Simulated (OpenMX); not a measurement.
Runs of OpenMX 3.8.5 on SnS. It takes space group Cmcm (No. 63, orthorhombic). The conventional cell has a = 4.148 Å, b = 11.480 Å, c = 4.177 Å, α = 90.00°, β = 90.00°, γ = 90.00°. Around Sn (site symmetry m2m) lie 5 S at 2.63 to 2.96 Å. S (site symmetry m2m) is surrounded by 5 Sn at 2.63 to 2.96 Å. Measurements of this composition are mostly on another form, of space group No. 62.

```csv
level,gap on the mesh (eV),pressure (GPa),largest force (eV/Å)
PBE+D3(BJ),0.36,-2.8,0.19
PBE+D3,0.36,-1.7,0.18
PBE+D4,0.36,-2.8,(a)
PBE,0.36,-0.7,0.19
```

Alike in all rows: task single point; potentials or basis OpenMX 2013 PBE set, Sn7.0-s3p2d2, S7.0-s2p2d1f1, grid cutoff 500 Ry; no spin polarisation; cell as given; k mesh 5 × 5 × 5; smearing fermi-dirac 0.05 eV.

**Question.** Fill in the values left out.

**Answer.** (a) 0.20.

Caveats: spin-orbit coupling is left out, which moves the levels of the heavy elements; an odd mesh through Γ misses points on the zone boundary, where band edges often lie; the cell was measured hot, at 905 K; the basis of atomic orbitals isn't converged, which shifts pressures, moduli and gaps.

A k mesh can miss the band edges, and the runs leave out spin-orbit coupling on Sn.

Wall-clock times with 4 atoms in the input: PBE+D3(BJ) single point, 1.8 min; PBE+D4 single point, 1.8 min; PBE+D3 single point, 2 min; PBE single point, 2 min. They ran on one thread of Arm Neoverse V2. This isn't a like-for-like benchmark. The hosts were shared with other jobs.
